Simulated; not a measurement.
PbO (Litharge): the effect of functional

PbO (Litharge):

```
CELL_PARAMETERS angstrom
3.99000 0.00000 0.00000
0.00000 3.99000 0.00000
0.00000 0.00000 5.01000
ATOMIC_POSITIONS crystal
Pb 0.50000 0.00000 0.76000
Pb 0.00000 0.50000 0.24000
O 0.50000 0.50000 0.00000
O 0.00000 0.00000 0.00000
```

Alike in all runs:

* Program: an electronic-structure code
* Task: band structure
* Potentials or basis: all-electron LAPW, scalar-relativistic
* Cutoff: 294 eV (chosen from the basis error)
* Basis error allowed: 0.002 eV/atom
* k mesh: 7 × 7 × 6
* Occupations: fermi-dirac, width 0.05 eV
* Spin: no spin polarisation

Q: One run gave: gap on the mesh 1.36 eV; pressure -0.9 GPa; largest force 0.33 eV/Å. Which functional did it use?
A. LDA
B. PBEsol
C. r2SCAN

A: B.

```tsv
functional	gap on the mesh (eV)	pressure (GPa)	largest force (eV/Å)
PBEsol	1.36	-0.9	0.33
LDA	1.38	-3.6	0.60
r2SCAN	1.71	-0.3	0.40
```

Caveats: spin-orbit coupling is left out, which as a rule narrows the gap of such compounds by several tenths of an eV; the mesh misses the band edges, which the band path finds closer together.

The runs don't all hold the same shells in valence.

Wall time of the runs with 4 atoms in the input: LDA band structure, 15 s; PBEsol band structure, 17 s; r2SCAN band structure, 17 s. They ran on 2 threads of AMD EPYC 9R45 (Zen 5). Each time covers all that its run computed. The hosts were shared, and the program was a development build.
